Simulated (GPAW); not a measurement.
WC (Qusongite):

```
W C
1.0
     2.90650    0.00000    0.00000
    -1.45325    2.51710    0.00000
     0.00000    0.00000    2.83660
W C
1 1
Direct
  0.00000 0.00000 0.00000
  0.66667 0.33333 0.50000
```

| Item | Value |
| --- | --- |
| Program | GPAW 26.7.0 |
| Task | relaxation of cell and atoms |
| Functional | PBEsol |
| Dispersion | D3(BJ) |
| Potentials or basis | PAW data sets generated in the run's folder for this functional |
| Cutoff | 800 eV |
| Basis | pw |
| k mesh | 9 × 9 × 8 |
| Occupations | fermi-dirac, width 0.05 eV |
| Spin | no spin polarisation |

At the start: pressure -10.9 GPa; volume 10.38 Å³/atom.

Question: Where does the relaxation end?

Answer: Over 4 steps the energy falls by 9.3 meV/atom and the volume is 10.10 Å³/atom (-2.7 %); space group P-6m2 (No. 187, to 0.05 Å).

The path:
```
step  energy change (eV)  largest force (eV/Å)  pressure (GPa)  volume (Å³)
   1              0.0000                0.0000          -10.93        20.75
   2             -0.0152                0.0000           -4.95        20.44
   3             -0.0186                0.0000            0.13        20.19
   4             -0.0186                0.0000            0.00        20.20
```

Final structure:
```
CELL_PARAMETERS angstrom
2.88081 0.00000 0.00000
-1.44040 2.49485 0.00000
0.00000 0.00000 2.81024
ATOMIC_POSITIONS crystal
W 0.00000 0.00000 0.00000
C 0.66667 0.33333 0.50000
```

Caveat: the real-space grid changes only in steps as the cell moves; pairwise dispersion overbinds metals, which lowers pressure and volume.

Cost: the PBEsol+D3(BJ) cell relaxation behind this (2 atoms in its input) took 65 s of wall time on one thread of Arm Neoverse V1. The host was shared with other jobs, which can slow a run.
